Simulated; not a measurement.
The cell comes from COD entry 1523054, which wasn't checked; take it as a given geometry. It is an old determination, and later ones may differ.

ZrGa3: DFT, PBE, PAW with the program's default frozen-core files, scalar-relativistic.

```yaml
crystal:
  lattice:
    - [-1.9855, 1.9855, 4.3645]
    - [1.9855, -1.9855, 4.3645]
    - [1.9855, 1.9855, -4.3645]
  atoms:
    - { symbol: Zr, position: [0.0, 0.0, 0.0] }
    - { symbol: Ga, position: [0.5, 0.5, 0.0] }
    - { symbol: Ga, position: [0.75, 0.25, 0.5] }
    - { symbol: Ga, position: [0.25, 0.75, 0.5] }
kpoints:
  mp_grid: { grid: [10, 10, 13] }
  band_path:
    path:
      - [0.0, 0.0, 0.0]
      - [0.0, 0.0, 0.5]
      - [0.25, 0.25, 0.25]
      - [0.0, 0.5, 0.0]
      - [0.0, 0.0, 0.0]
      - [0.5, 0.5, -0.5]
      - [0.3017381381, 0.6982618619, -0.3017381381]
      - [-0.3017381381, 0.3017381381, 0.3017381381]
      - [0.0, 0.0, 0.0]
    npoints: 8
scf:
  occupations: { method: fermi_dirac, width: 0.03 }
hamiltonian:
  xc: pbe
  pseudopotentials: { kind: paw }
output:
  forces: true
  stress: true
  eigenvalues: true
  efg: { contact_densities: true }
  populations: true
  bader: true
  dos: { projected: true, de: 0.2, e_range: [-14, 8] }
```

Output:

```
Warning: crystal.symmetry: narrowed to the stabiliser of the k-point mesh — unitary ops 16 → 4; excluded 12 operations that carry a point of the 10×10×13 mesh (shift [0, 0, 0]) off the mesh (the run samples exactly the mesh kpoints.mp_grid names, as under crystal.symmetry.detect: false, and its converged state has the mesh's symmetry, not the crystal's; ε∞, the Born charges and the force constants of a linear response (`dielectric:` by the response, `phonons.method: dfpt`) are averaged over those of the crystal's operations that the state keeps within a tolerance, where `mesh_tensors`, `unaveraged_element` or `gamma_mean_max_change_ev_ang2` stands beside them; a row that `dielectric.field_direction` solves alone is averaged likewise, with nothing beside; a Γ-centred mesh of equal divisions is mapped onto itself by every operation and keeps the whole group, as does a half-shifted one under kpoints.further_shifts: images)
Zr: output.efg is read without spin–orbit coupling, which moves field gradients at and beside such atoms by some per cent and up to a factor of two; PAW files take it under magnetization.noncollinear and magnetization.spin_orbit
Engine: dft
Pseudopotentials: kind: paw
Pseudopotential: Zr, paw, valence charge 12, recommended cutoff 420 eV (normal)
Pseudopotential: Ga, paw, valence charge 13, recommended cutoff 420 eV (normal)
Functional definition: PBE
  parameter kappa = 0.804
  parameter beta = 0.06672455060314922
  exchange = pbe_x(kappa = kappa, mu = beta*pi^2/3)
  correlation = pbe_c(beta = beta)
Crystal: 4 atoms, lattice volume = 68.823 Å³
Basis set: ecut = 420 eV, 1363 PW (Γ), exchange–correlation on 72×72×72 points (8 copies of the dense FFT grid, shifted against one another)
Bands: 31, of which v1, the nominal top of the filled ones, is band 26 counted from 1 (25 counted from 0)
Symmetry: 4 space group operations
k-points: 361 of 1300
Non-local potential: Zr, projectors of the file, l = 0: 3, l = 1: 2, l = 2: 2, l = 3: 2
Non-local potential: Ga, projectors of the file, l = 0: 2, l = 1: 2, l = 2: 3, l = 3: 1
PAW form: soft (Blöchl's): semilocal exchange-correlation on the pseudo side does not see the compensation charge
PAW one-centre angular grid: Zr, 590 points (default); XC on 64 Gauss nodes
PAW one-centre angular grid: Ga, 590 points (default); XC on 64 Gauss nodes
Initial density: superposition of atomic densities (neutral atoms: chi_scale 0, normalization atom), corrected by the library's trained network
Initial wavefunctions: pseudopotential atomic-orbital guess
Functional: x = pbe(κ = 0.804, μ = 0.2195149727645171), c = pbe(β = 0.06672455060314922)
SCF iter   1: F=—  HF=-15534.726384 eV  |F-HF|=—  |Δ(HF+E_count)|=         —  Δρ=2.25e-3  dr2=3.22e-3  ethr=1.77e-3  ⟨swp⟩=5.9  Hψ=45975  notcnv=0
preconditioner: auto → Kerker (q_TF=auto, 2.595 Å⁻¹)  [metal: Δε(μ)=0.002 eV  Ē_g=16.007 eV  σ=0.030 eV  W_gap=0.02  n_scr=14 (ndim 8)  ℏωp=31.3 eV  f_vac=0.000  D(μ)=1.27/eV (n_scr^D=10)]
SCF iter   2: F=—  HF=-15534.726433 eV  |F-HF|=—  |Δ(HF+E_count)|=   4.91e-5  Δρ=1.41e-3  dr2=1.38e-3  ethr=6.32e-6  ⟨swp⟩=1.8  Hψ=17491  notcnv=0  defer=2
SCF iter   3: F=—  HF=-15534.726320 eV  |F-HF|=—  |Δ(HF+E_count)|=   1.14e-4  Δρ=2.84e-4  dr2=7.85e-5  ethr=2.70e-6  ⟨swp⟩=2.0  Hψ=13056  notcnv=0  defer=2
SCF iter   4: F=—  HF=-15534.726309 eV  |F-HF|=—  |Δ(HF+E_count)|=   1.09e-5  Δρ=1.75e-4  dr2=1.55e-5  ethr=1.54e-7  ⟨swp⟩=2.0  Hψ=18709  notcnv=0  defer=2
SCF iter   5: F=—  HF=-15534.726294 eV  |F-HF|=—  |Δ(HF+E_count)|=   1.43e-5  Δρ=5.26e-5  dr2=1.24e-6  ethr=3.03e-8  ⟨swp⟩=2.0  Hψ=18544  notcnv=0  defer=2
SCF iter   6: F=-15534.726295 eV  HF=-15534.726295 eV  |F-HF|=9.35e-9  |Δ(HF+E_count)|=   2.82e-7  Δρ=1.16e-5  dr2=7.37e-8  ethr=1.96e-10  ⟨swp⟩=5.8  Hψ=49928  notcnv=0
SCF 1 converged in 6 iterations: F = -15534.726295 eV  dr2 = 7.37e-8
  greatest PAW one-centre occupation: 0.996 electrons in one spin orbital (limit 2), on the Zr atom at site 0 (counted from 0), in its partial waves of l = 0
NSCF: frozen V_eff on 65 k-points
SCF converged after 6 iterations
Free energy (F): -15534.726295 eV
Harris-Foulkes:  -15534.726295 eV  (|F-HF|=9.35e-9)
Internal energy: -15534.722540 eV  (E = F + TS)
E sigma→0 (E₀):  -15534.724418 eV
Entropy (-TS):   -0.003754 eV (-0.939 meV/atom)
Fermi energy:    12.870015 eV
--- Per-component energies (eV) ---
  E_band       = -85.366157
  E_kinetic    = 683.209093
  E_local      = -5636.523411  (includes V_loc(G=0)·N_el)
  E_nonlocal   = 1349.176609
  E_hartree    = 2596.229870
  E_xc         = -372.178710
  E_vxc        = -369.141565  (∫ρ·V_xc dr)
  E_paw        = -8915.015835  (= ΣΔE_a)
  E_vpaw       = -1304.539746  (= ΣTr[D̂ρ^β])
  E_aug_tail   = -0.000326  (compensation charges beyond the density's cutoff)
  E_ewald      = -5239.619830
  E_smearing   = -0.003754  (= −TS)
  E_closure    = -0.000000  (closes the sum)
  Σ components = -15534.726295   (vs F -15534.726295, Δ=0.00e0)
--- Forces (eV/Å), atoms counted from 1 ---
  atom   1  Zr    -0.00000000    -0.00000000     0.00000000
  atom   2  Ga     0.00000000     0.00000000     0.00000000
  atom   3  Ga    -0.00043117     0.00043117     0.00000000
  atom   4  Ga     0.00043117    -0.00043117     0.00000000
  max |Σ_I F_I| component: 0.00e0 eV/Å
--- Stress (GPa, compression-positive) ---
       -0.799488      -0.113509       0.023435
       -0.113509      -0.799488       0.023435
        0.023435       0.023435       8.248747
  P = ⅓ Tr σ = 2.2166 GPa (22.166 kbar)
--- PAW observables at the nuclei: V_zz in 10²¹ V/m², potentials from the cell's mean, atoms counted from 1 ---
  atom   1  Zr V_zz =    -4.812498   η = 0.0133   by run symmetry: allowed
            electrostatic potential = -5927.708313 V   contact ρ = 490510.350925 e/Å³
  atom   2  Ga V_zz =    +9.753183   η = 0.0083   by run symmetry: allowed
            electrostatic potential = -4136.794553 V   contact ρ = 187436.042081 e/Å³
  atom   3  Ga V_zz =    -4.625650   η = 0.0178   by run symmetry: allowed
            electrostatic potential = -4136.802295 V   contact ρ = 187422.867711 e/Å³
  atom   4  Ga V_zz =    -4.625650   η = 0.0178   by run symmetry: allowed
            electrostatic potential = -4136.802295 V   contact ρ = 187422.867711 e/Å³
--- Band table (eV; the first three rows and the last of 361) ---
  k-point 0: bands = ["-35.6999", "-13.8085", "-13.8069", "-13.7461", "-1.8934", "-1.8156", "-1.7735", "-1.7391", "-1.7389", "-1.6975", "-1.6972", "-1.6612", "-1.6611", "-1.6322", "-1.4886", "-1.4884", "-1.4884", "-1.4639", "-1.3435", "2.2025", "8.9646", "10.5148", "11.2429", "11.3045", "11.3051", "12.3468", "14.5339", "14.8729", "14.8732", "16.9025", "17.4435"]
  k-point 1: bands = ["-35.6994", "-13.8144", "-13.8108", "-13.7455", "-1.8807", "-1.8082", "-1.7695", "-1.7403", "-1.7325", "-1.6999", "-1.6952", "-1.6648", "-1.6462", "-1.6259", "-1.4989", "-1.4973", "-1.4836", "-1.4705", "-1.3592", "2.3283", "9.0531", "10.2332", "10.4436", "11.1400", "11.6237", "13.3271", "13.3877", "15.0883", "15.5597", "16.3881", "17.5853"]
  k-point 2: bands = ["-35.6983", "-13.8295", "-13.8217", "-13.7439", "-1.8528", "-1.7854", "-1.7627", "-1.7439", "-1.7104", "-1.6987", "-1.6983", "-1.6601", "-1.6139", "-1.6126", "-1.5217", "-1.5150", "-1.4922", "-1.4887", "-1.3933", "2.7000", "9.2548", "9.4167", "9.8418", "10.9189", "12.0011", "12.0521", "14.8825", "15.5690", "15.8604", "15.9560", "17.1281"]
  k-point 360: bands = ["-35.6995", "-13.8103", "-13.8083", "-13.7608", "-1.8677", "-1.8660", "-1.8564", "-1.8542", "-1.7665", "-1.7221", "-1.6953", "-1.6511", "-1.5262", "-1.5235", "-1.5105", "-1.5101", "-1.4671", "-1.4355", "-1.3479", "3.9835", "4.7739", "9.8665", "11.5584", "11.9448", "13.0870", "14.0917", "14.1507", "14.5854", "16.4301", "17.4652", "17.7235"]
--- Löwdin populations: 4 sites ---
  site symbol       q [e]
     0     Zr     11.5714
     1     Ga     13.0897
     2     Ga     13.1319
     3     Ga     13.1319
  spilling = 0.001474 (of n_electrons = 51.000000)
--- Bader charges: 4 sites ---
  site symbol  charge [e]  shift [e]
     0     Zr      1.1314     0.0000
     1     Ga     -0.3728     0.0000
     2     Ga     -0.3793     0.0000
     3     Ga     -0.3793     0.0000
  estimated error of the sums over rays = 6.5e-4 e
```

populations.tsv:

```
# site	symbol	l	j	q
# orbitals = lowdin
# n_electrons = 51.000000
# spilling = 0.001474
0	Zr	0_4S	-	1.888523
0	Zr	0_5S	-	0.371048
0	Zr	1_4P	-	5.963906
0	Zr	2_4D	-	3.347879
1	Ga	0_4S	-	1.199052
1	Ga	1_4P	-	1.907770
1	Ga	2_3D	-	9.982910
2	Ga	0_4S	-	1.076093
2	Ga	1_4P	-	2.074013
2	Ga	2_3D	-	9.981769
3	Ga	0_4S	-	1.076093
3	Ga	1_4P	-	2.074013
3	Ga	2_3D	-	9.981769
```

bader_charges.tsv:

```
# site	symbol	x_ang	y_ang	z_ang	partial_charge_e	electrons	volume_ang3	relative_density_drop	shared_charge_e	partial_wave_shift_e
# quadrature_error_electrons = 6.5e-4
0	Zr	0.0000	0.0000	0.0000	1.13142	38.86858	15.61	-	1.13142	0.00000
1	Ga	0.0000	0.0000	4.3645	-0.37284	31.37284	17.52	-	-0.37284	0.00000
2	Ga	0.0000	1.9855	2.1822	-0.37927	31.37927	17.85	-	-0.37927	0.00000
3	Ga	1.9855	0.0000	2.1822	-0.37931	31.37931	17.85	-	-0.37931	0.00000
```

Spin polarisation is left out, and whether a magnetic state lies lower isn't shown here.

The run behind this (4 atoms in its input) took 92 s of wall time on one thread (processor not recorded). The program was a development build.
